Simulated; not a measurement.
Crystal: TiPd.

```
Pd Ti
1.0
     2.81471    0.00000    0.00000
     0.00000    2.81471    0.00000
     0.00000    0.00000    3.86576
Pd Ti
1 1
Cartesian
  1.4074 1.4074 1.9329
  0.0000 0.0000 0.0000
```

The cell comes from a database or a generator and needn't be the stable form of this composition.

Below is the output of the program for this cell. Logs are shortened: lines on timing, memory, paths and dates and some standing lists are left out, and cuts for length are marked.

```text
Warning: RAYON_NUM_THREADS=2 ignored (pool sized by the plan → 2); use --threads N
scf.n_extra_bands = 6 over 15 filled bands (N_el = 30.0): the run solves 21 bands
Engine: dft, x86_64-unknown-linux-gnu
Pseudopotentials: kind: paw
Pseudopotential: Pd, paw, valence charge 18, recommended cutoff 420 eV (normal), Pd.paw
Pseudopotential: Ti, paw, valence charge 12, recommended cutoff 420 eV (normal), Ti.paw
Functional definition: PBEsol
  exchange = pbesol_x
  correlation = pbesol_c
Crystal: 2 atoms, lattice volume = 30.627 Å³
Basis set: ecut = 420 eV, 617 PW (Γ), exchange–correlation on 40×40×54 points (8 copies of the dense FFT grid, shifted against one another)
Bands: 21, of which v1, the nominal top of the filled ones, is band 15 counted from 1 (14 counted from 0)
Symmetry: 16 space group operations
Space group: P4/mmm (ITA 123), of the structure as read, at distance tolerance 3.1e-5 Å
k-points: 60 of 567
Non-local potential: Pd, projectors of the file, l = 0: 2, l = 1: 2, l = 2: 2, l = 3: 1
Non-local potential: Ti, projectors of the file, l = 0: 3, l = 1: 2, l = 2: 3, l = 3: 1
PAW form: soft (Blöchl's): semilocal exchange-correlation on the pseudo side does not see the compensation charge
PAW frozen core: Pd, regenerated for the run's functional, and the local potential with it (the file was generated under x = pbe(κ = 0.804, μ = 0.2195149727645171), c = pbe(β = 0.06672455060314922))
PAW frozen core: Ti, regenerated for the run's functional, and the local potential with it (the file was generated under x = pbe(κ = 0.804, μ = 0.2195149727645171), c = pbe(β = 0.06672455060314922))
PAW one-centre angular grid: Pd, 590 points (default); XC on 64 Gauss nodes
PAW one-centre angular grid: Ti, 590 points (default); XC on 64 Gauss nodes
Initial density: superposition of atomic densities (neutral atoms: chi_scale 0, normalization atom), corrected by the library's trained network
Initial wavefunctions: pseudopotential atomic-orbital guess
Functional: x = pbesol(κ = 0.804, μ = 0.12345679012345678), c = pbesol(β = 0.046)
SCF iter   1: F=—  HF=-9381.690979 eV  |F-HF|=—  |Δ(HF+E_count)|=         —  Δρ=9.13e-3  dr2=2.39e-2  ethr=1.77e-3  ⟨swp⟩=5.0  Hψ=5429  notcnv=0  defer=10
preconditioner: auto → none  [metal: Δε(μ)=0.007 eV  Ē_g=6.718 eV  σ=0.050 eV  W_gap=0.03  n_scr=6 (ndim 8)  ℏωp=25.1 eV  f_vac=0.000  D(μ)=2.23/eV (n_scr^D=28)  sad-step TF]
SCF iter   2: F=—  HF=-9381.686502 eV  |F-HF|=—  |Δ(HF+E_count)|=   4.48e-3  Δρ=4.12e-3  dr2=5.76e-3  ethr=7.96e-5  ⟨swp⟩=2.0  Hψ=2094  notcnv=0  defer=12
SCF iter   3: F=—  HF=-9381.684708 eV  |F-HF|=—  |Δ(HF+E_count)|=   1.79e-3  Δρ=6.70e-4  dr2=8.89e-5  ethr=1.92e-5  ⟨swp⟩=2.0  Hψ=1999  notcnv=0  defer=12
SCF iter   4: F=—  HF=-9381.684632 eV  |F-HF|=—  |Δ(HF+E_count)|=   7.61e-5  Δρ=1.54e-4  dr2=9.49e-6  ethr=2.96e-7  ⟨swp⟩=2.0  Hψ=1900  notcnv=0  defer=12
SCF iter   5: F=—  HF=-9381.684629 eV  |F-HF|=—  |Δ(HF+E_count)|=   2.34e-6  Δρ=3.68e-5  dr2=2.24e-7  ethr=3.16e-8  ⟨swp⟩=2.5  Hψ=1812  notcnv=0  defer=12
SCF iter   6: F=-9381.684629 eV  HF=-9381.684629 eV  |F-HF|=2.89e-10  |Δ(HF+E_count)|=   4.65e-9  Δρ=2.84e-6  dr2=8.71e-10  ethr=3.33e-10  ⟨swp⟩=8.2  Hψ=6595  notcnv=0
SCF 1 converged in 6 iterations: F = -9381.684629 eV  dr2 = 8.71e-10
  greatest PAW one-centre occupation: 0.999 electrons in one spin orbital (limit 2), on the Ti atom at site 1 (counted from 0), in its partial waves of l = 0
NSCF: frozen V_eff on 129 k-points
SCF converged after 6 iterations
Free energy (F): -9381.684629 eV
Harris-Foulkes:  -9381.684629 eV  (|F-HF|=2.89e-10)
Internal energy: -9381.666231 eV  (E = F + TS)
E sigma→0 (E₀):  -9381.675430 eV
Entropy (-TS):   -0.018399 eV (-9.199 meV/atom)
Fermi energy:    17.564002 eV
--- Per-component energies (eV) ---
  E_band       = -304.666536
  E_kinetic    = 786.242826
  E_local      = -2672.960678  (includes V_loc(G=0)·N_el)
  E_nonlocal   = 226.060506
  E_hartree    = 1094.548319
  E_xc         = -265.675990
  E_vxc        = -334.391860  (∫ρ·V_xc dr)
  E_paw        = -4706.176459  (= ΣΔE_a)
  E_vpaw       = -498.714221  (= ΣTr[D̂ρ^β])
  E_aug_tail   = 0.000339  (compensation charges beyond the density's cutoff)
  E_ewald      = -3844.147002
  E_core_change = 0.441908  (= ΣΔE_core)
  E_smearing   = -0.018399  (= −TS)
  E_closure    = -0.000000  (closes the sum)
  Σ components = -9381.684629   (vs F -9381.684629, Δ=0.00e0)
--- Forces (eV/Å), atoms counted from 1 ---
  atom   1  Pd     0.00000000     0.00000000     0.00000000
  atom   2  Ti    -0.00000000     0.00000000     0.00000000
  max |Σ_I F_I| component: 1.58e-30 eV/Å
--- Stress (GPa, compression-positive) ---
       -3.675979       0.000000       0.000000
        0.000000      -3.675979       0.000000
        0.000000       0.000000      -4.613224
  P = ⅓ Tr σ = -3.9884 GPa (-39.884 kbar)
--- Band table (eV; the first three rows and the last of 60) ---
  k-point 0: bands = ["-67.4748", "-39.2300", "-33.2560", "-33.0894", "-33.0894", "-15.6441", "-15.2947", "-15.2947", "10.2383", "12.2223", "12.3963", "14.6658", "14.6658", "15.7332", "17.0914", "18.2028", "20.2985", "20.2985", "20.5777", "20.6522", "28.6490"]
  k-point 1: bands = ["-67.4747", "-39.2304", "-33.2553", "-33.0893", "-33.0893", "-15.6507", "-15.2951", "-15.2951", "10.4812", "12.3331", "12.4482", "14.7126", "14.7126", "15.7454", "16.9789", "17.8720", "19.9839", "20.0902", "20.0902", "20.5531", "29.7242"]
  k-point 2: bands = ["-67.4747", "-39.2316", "-33.2537", "-33.0891", "-33.0891", "-15.6656", "-15.2959", "-15.2959", "11.1334", "12.5729", "12.6434", "14.8256", "14.8256", "15.7732", "16.7216", "16.7239", "19.0794", "19.6498", "19.6498", "20.4977", "31.3689"]
  k-point 59: bands = ["-67.4486", "-39.1129", "-33.2391", "-33.2388", "-33.2256", "-15.7081", "-15.7072", "-15.5645", "12.5955", "13.3056", "13.3512", "14.6885", "15.8939", "16.0348", "16.4770", "17.1934", "19.6185", "21.1469", "24.2446", "25.4486", "25.5012"]
```

Task: Write the input and the command behind it.

Result: Band structure with PBEsol, no spin polarisation. The files as run (others can give the same):

input.yaml
```yaml
crystal:
  lattice:
    - [2.81470904, 0.0, 0.0]
    - [0.0, 2.81470904, 0.0]
    - [0.0, 0.0, 3.86576424]
  atoms:
    - { symbol: Pd, position: [0.5, 0.5, 0.5] }
    - { symbol: Ti, position: [0.0, 0.0, 0.0] }
hamiltonian:
  xc: pbesol
  pseudopotentials: { kind: paw }
kpoints:
  mp_grid: { grid: [9, 9, 7] }
  band_path:
    path:
      - [[0.0, 0.0, 0.0], [0.0, 0.5, 0.0], [0.5, 0.5, 0.0], [0.0, 0.0, 0.0], [0.0, 0.0, 0.5], [0.0, 0.5, 0.5], [0.5, 0.5, 0.5], [0.0, 0.0, 0.5]]
      - [[0.0, 0.5, 0.0], [0.0, 0.5, 0.5]]
      - [[0.5, 0.5, 0.0], [0.5, 0.5, 0.5]]
    npoints: 14
scf:
  occupations: { method: fermi_dirac, width: 0.05 }
  n_extra_bands: 6
output:
  forces: true
  stress: true
  eigenvalues: true
  fatbands: true
  write_density: true
  write_potential: true
  elf: true
  volumetric_format: npy
```

Potentials or basis: built-in PAW.
Launch:
```console
$ dft run input.yaml --threads 2 --pin off --max-ram 5632MiB --backend cpu --events-out ev --progress --plain --runs-dir out
```

Caveat: the PAW data sets come from PBE, with cores solved anew for the run's functional, which leaves a small shift of forces and pressure.

Time and hardware: the PBEsol band structure behind this (2 atoms in its input) needed 2.2 s on 2 threads of Intel Xeon 6975P-C (Granite Rapids), with a peak memory of 0.38 GiB. The host was shared, so the time is rough. The program was a development build.
